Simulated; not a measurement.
# Trends in the zinc blende type: compounds of groups 13 and 15

Method: DFT PBE+D3(BJ), scalar-relativistic, plane waves, PAW. Settings: cutoff 420 eV, Γ-centred meshes spaced at most about 0.3 Å⁻¹, and about 0.25 Å⁻¹ or finer for metals (2π included), Gaussian smearing. No spin polarisation.

Energies over the elements count from the elements' standard structures at the same level, with no fitted energy shifts. The references include black phosphorus.

All take the zinc blende type, F-43m (No. 216), relaxed alike; it needn't be the stable form of each. The radius is the covalent radius averaged over the atoms; ΔX is the difference between the highest and lowest Pauling electronegativity.

| compound | source | radius (Å) | ΔX | a (Å) | V (Å³/atom) | shortest distance (Å) | gap on mesh (eV) | ΔE_f (eV/atom) | over the lowest form computed (meV/atom) | forms computed |
| --- | --- | --- | --- | --- | --- | --- | --- | --- | --- | --- |
| BP | COD | 0.955 | 0.15 | 4.507 | 11.45 | 1.95 | 1.22 | -0.47 | 0 | 2 |
| AlAs | Materials Project, matches COD | 1.200 | 0.57 | 5.665 | 22.72 | 2.45 | 1.45 | -0.42 | 0 | 2 |
| GaAs | Materials Project, matches COD | 1.205 | 0.37 | ? | ? | ? | ? | ? | ? | ? |
| InP | Materials Project, matches COD | 1.245 | 0.41 | 5.894 | 25.59 | 2.55 | 0.62 | -0.20 | 0 | 3 |
| InAs | COD | 1.305 | 0.40 | 6.112 | 28.54 | 2.65 | 0 | -0.18 | 0 | 3 |

**Question.** Fit the lattice constant a against the radius and estimate it for GaAs.

**Answer.** Over the 4 rows the mean radius is 1.17625 Å and the mean lattice constant a is 5.5445 Å. The sums of products of deviations are S_xx = 0.07082 and S_xy = 0.3295, so the slope is 0.3295/0.07082 = 4.653 (r = 1.00, rms misfit 0.023 Å). At 1.205 Å the line gives 5.5445 + (4.653) × (1.205 − 1.17625) = 5.678 Å. The computed value is 5.675 Å, so the line is off by +0.003 Å, less than the largest miss among the fitted rows (0.032 Å). Series like this were kept mostly where the rows, the open one included, follow a line; many others don't.

The computed row in full:

| compound | source | radius (Å) | ΔX | a (Å) | V (Å³/atom) | shortest distance (Å) | gap on mesh (eV) | ΔE_f (eV/atom) | over the lowest form computed (meV/atom) | forms computed |
| --- | --- | --- | --- | --- | --- | --- | --- | --- | --- | --- |
| GaAs | Materials Project, matches COD | 1.205 | 0.37 | 5.675 | 22.84 | 2.46 | 0.43 | -0.31 | 0 | 3 |

Kohn–Sham gaps at this level usually fall short of measured ones. The zero gap of InAs F-43m may come from the functional, which often closes small gaps. Cells held in a type by symmetry can be saddle points. Some structure types and database cells were kept out of the candidates from the start, so a known form may be missing.
